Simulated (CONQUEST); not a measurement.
Runs of CONQUEST 1.3 on GaAs. Symmetry: F-43m, No. 216, cubic system. Conventional cell: a = 5.654 Å, b = 5.654 Å, c = 5.654 Å, α = 90.00°, β = 90.00°, γ = 90.00°. As (site symmetry -43m) is surrounded by 4 Ga at 2.45 Å. Ga (site symmetry -43m) has 4 As at 2.45 Å as nearest neighbours. 

```tsv
task	potentials or basis	cell	k mesh	gap on the mesh (eV)	pressure (GPa)	largest force (eV/Å)
single point	PseudoDojo NC PBE, DZP, grid cutoff 120 Ha	atoms moved at random, drawn with an rms of 0.05 Å	7 × 7 × 5	0.22	4.3	0.93
single point	PseudoDojo NC PBE, SZP, grid cutoff 120 Ha	as given	6 × 6 × 4	0.89	6.8	-
single point	PseudoDojo NC PBE, SZP, grid cutoff 120 Ha	as given	7 × 7 × 5	0.89	6.8	-
single point	PseudoDojo NC PBE, DZ, grid cutoff 120 Ha	atoms moved at random, drawn with an rms of 0.05 Å	7 × 7 × 5	0.16	4.7	0.92
single point	PseudoDojo NC PBE, DZP, grid cutoff 120 Ha	as given	7 × 7 × 5	0.55	(a)	-
single point	PseudoDojo NC PBE, SZP, grid cutoff 120 Ha	as given	5 × 5 × 4	0.89	6.8	-
```

Alike in all rows: level PBE; no spin polarisation; smearing fermi-dirac 0.05 eV.

Task: Estimate the missing entries.

Result: (a) 3.9.

Caveats: the basis of atomic orbitals isn't converged, which shifts pressures, moduli and gaps; the atomic basis is small (some runs); the box holds several primitive cells, so bands are folded and the points are those of the box's own zone (some runs); the run breaks the cell's symmetry a little (some runs); an odd mesh through Γ misses points on the zone boundary, where band edges often lie (some runs).

A k mesh can miss the band edges, and the runs leave out spin-orbit coupling on As, Ga.

Time and hardware: 6 timed runs behind this (PBE single point) took 43 to 92 s of wall time each (median 70 s), on one thread of AMD EPYC 7R43 (Zen 3) or Intel Xeon Platinum 8375C (Ice Lake). Launch command: `Conquest`. The hosts were shared, so the times are rough.
